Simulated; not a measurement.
The cell comes from COD entry 1539275, which wasn't checked; take it as a given geometry.

An input for InRh: DFT, PBE, all-electron LAPW, scalar-relativistic.

Command: `dft run input.yaml --threads 1 --pin off --max-ram 2048MiB --backend cpu --events-out ev --progress --plain --runs-dir out` The run took 6.9 s on 1 thread of Intel(R) Xeon(R) 6975P-C (Granite Rapids), with other jobs on the host, peak memory 0.39 GiB.

```yaml
crystal:
  lattice:
    - [3.196, 0.0, 0.0]
    - [0.0, 3.196, 0.0]
    - [0.0, 0.0, 3.196]
  atoms:
    - { symbol: In, position: [0.5, 0.5, 0.5] }
    - { symbol: Rh, position: [0.0, 0.0, 0.0] }
kpoints:
  mp_grid: { grid: [10, 10, 10] }
scf:
  occupations: { method: fermi_dirac, width: 0.03 }
hamiltonian:
  xc: pbe
  pseudopotentials: { kind: all_electron, lapw: { basis_error: 0.001 } }
output:
  forces: true
  stress: true
  eigenvalues: true
basis:
  ecutwfc: 180
```

Set-up and iterations as logged by the program (the results part is left out, to be predicted):

```
LAPW: plane waves up to 6.873 Å⁻¹, error target 1.0e-3 eV per atom; small_component_spin mean_spin; the cutoff is typed (target and bands ask for 262.7 eV, largest radius times wave number 9.6, largest estimated error of a free atom 1.2e-2 eV); Rh in spheres of 1.377 Å, 27 of its electrons in bands, Dirac shells []; In in spheres of 1.391 Å, 21 of its electrons in bands, Dirac shells []
Engine: dft
Pseudopotentials: kind: all_electron
Pseudopotential: In, LAPW, valence charge 21, Koelling and Harmon's equation, gaussian nucleus
Pseudopotential: Rh, LAPW, valence charge 27, Koelling and Harmon's equation, gaussian nucleus
Functional definition: PBE
  parameter kappa = 0.804
  parameter beta = 0.06672455060314922
  exchange = pbe_x(kappa = kappa, mu = beta*pi^2/3)
  correlation = pbe_c(beta = beta)
Crystal: 2 atoms, lattice volume = 32.645 Å³
Basis set: ecut = 180 eV, 179 PW (Γ), exchange–correlation at level 2
Bands: 29, of which v1, the nominal top of the filled ones, is band 24 counted from 1 (23 counted from 0)
Symmetry: 48 space group operations
Space group: Pm-3m (ITA 221), of the structure as read, at distance tolerance 3.2e-5 Å
k-points: 56 of 1000
Non-local potential: In, projectors of the file, none
Non-local potential: Rh, projectors of the file, none
Initial density: superposition of atomic densities (chi_scale 0.1, normalization cell, long waves kept (reshape's long-wave potential 0.00 eV rms))
Initial wavefunctions: plane waves of lowest kinetic energy (no species holds an atomic orbital)
Functional: x = pbe(κ = 0.804, μ = 0.2195149727645171), c = pbe(β = 0.06672455060314922)
iter 1 solved again at ethr=2.65e-4 eV; its pass at ethr=1.00e-1 eV (dr2=1.27e-1 eV) is discarded
SCF iter   1: F=—  HF=-290234.261967 eV  |F-HF|=—  |Δ(HF+E_count)|=         —  Δρ=2.10e-2  dr2=1.27e-1  ethr=2.65e-4  ⟨swp⟩=2.9  Hψ=10907  notcnv=0
SCF iter   2: F=—  HF=-290234.114301 eV  |F-HF|=—  |Δ(HF+E_count)|=   1.48e-1  Δρ=1.81e-2  dr2=2.13e-1  ethr=2.65e-4  ⟨swp⟩=2.0  Hψ=4929  notcnv=0
SCF iter   3: F=—  HF=-290234.043957 eV  |F-HF|=—  |Δ(HF+E_count)|=   7.03e-2  Δρ=1.02e-2  dr2=4.24e-2  ethr=2.65e-4  ⟨swp⟩=2.0  Hψ=4664  notcnv=0
SCF iter   4: F=—  HF=-290234.031703 eV  |F-HF|=—  |Δ(HF+E_count)|=   1.23e-2  Δρ=7.67e-3  dr2=3.50e-2  ethr=8.84e-5  ⟨swp⟩=2.0  Hψ=4648  notcnv=0
SCF iter   5: F=—  HF=-290234.022534 eV  |F-HF|=—  |Δ(HF+E_count)|=         —  Δρ=3.34e-3  dr2=6.40e-3  ethr=7.29e-5  ⟨swp⟩=2.0  Hψ=4565  notcnv=0
the basis was enlarged: its passes take 41.4 KiB over the memory plan, 1 of 1 planned eigensolver slots
iter 6 solved again at ethr=4.63e-7 eV; its pass at ethr=1.33e-5 eV (dr2=2.22e-4 eV) is discarded
SCF iter   6: F=—  HF=-290234.021947 eV  |F-HF|=—  |Δ(HF+E_count)|=   5.87e-4  Δρ=6.50e-4  dr2=2.22e-4  ethr=4.63e-7  ⟨swp⟩=2.0  Hψ=7983  notcnv=0
SCF iter   7: F=—  HF=-290234.021946 eV  |F-HF|=—  |Δ(HF+E_count)|=   1.40e-6  Δρ=2.92e-4  dr2=3.77e-5  ethr=4.63e-7  ⟨swp⟩=2.0  Hψ=4663  notcnv=0
SCF iter   8: F=—  HF=-290234.021935 eV  |F-HF|=—  |Δ(HF+E_count)|=   1.06e-5  Δρ=4.54e-5  dr2=5.83e-7  ethr=7.86e-8  ⟨swp⟩=2.0  Hψ=4663  notcnv=0
SCF iter   9: F=-290234.021935 eV  HF=-290234.021935 eV  |F-HF|=1.16e-8  |Δ(HF+E_count)|=  8.15e-10  Δρ=1.57e-5  dr2=8.02e-8  ethr=1.21e-9  ⟨swp⟩=2.0  Hψ=4663  notcnv=0
```

(1) What pressure will this run report?

Results:

(1) 6.45 GPa (positive in compression).
